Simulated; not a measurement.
The system is Cu3Pd.

```xyz
4
Lattice="3.6970 0.0000 0.0000 0.0000 3.6970 0.0000 0.0000 0.0000 3.6590" Properties=species:S:1:pos:R:3 pbc="T T T"
Pd    0.0000    0.0000    0.0000
Cu    1.8485    1.8485    0.0000
Cu    1.8485    0.0000    1.8295
Cu    0.0000    1.8485    1.8295
```

| Property | Result |
| --- | --- |
| Program | unnamed code |
| Task | relaxation of cell and atoms |
| Functional | PBEsol |
| Potentials or basis | JTH PAW |
| Cutoff | 1350 eV (not typed: the program's choice for these potentials) |
| k mesh | 7 × 7 × 7 |
| Occupations | fermi-dirac, width 0.05 eV |
| Spin | no spin polarisation |

At the start: volume 12.50 Å³/atom.

Where does the relaxation end?

It ends after 6 steps and the volume is 12.20 Å³/atom (-2.4 %); space group Pm-3m (No. 221, to 0.05 Å).

The path:
```
step  energy change (eV)  largest force (eV/Å)  volume (Å³)
   1              0.0000                0.0000        50.01
   2             -0.0151                0.0000        49.10
   3             -0.0163                0.0000        48.79
   4             -0.0164                0.0000        48.79
   5             -0.0165                0.0000        48.81
   6             -0.0161                0.0000        48.81
```

Final structure:
```cif
data_structure
_symmetry_space_group_name_H-M 'P 1'
_symmetry_Int_Tables_number 1
_cell_length_a 3.6550
_cell_length_b 3.6550
_cell_length_c 3.6538
_cell_angle_alpha 90.000
_cell_angle_beta 90.000
_cell_angle_gamma 90.000
_cell_volume 48.81
loop_
_atom_site_label
_atom_site_type_symbol
_atom_site_fract_x
_atom_site_fract_y
_atom_site_fract_z
_atom_site_occupancy
Pd1 Pd 0.00000 0.00000 0.00000 1
Cu1 Cu 0.50000 0.50000 0.00000 1
Cu2 Cu 0.50000 0.00000 0.50000 1
Cu3 Cu 0.00000 0.50000 0.50000 1
```

Caveat: the plane-wave basis is chosen anew once the cell has moved, so the energies of steps on either side of that aren't comparable.

Run time: the PBEsol cell relaxation behind this (4 atoms in its input) took 82 s on 2 threads of Arm Neoverse V1, with a peak memory of 0.66 GiB. Command: `dft run input.yaml --threads 2 --pin off --max-ram 5632MiB --backend cpu --events-out ev --progress --plain --runs-dir out`. The host was shared, so the time is rough. The program was a development build.
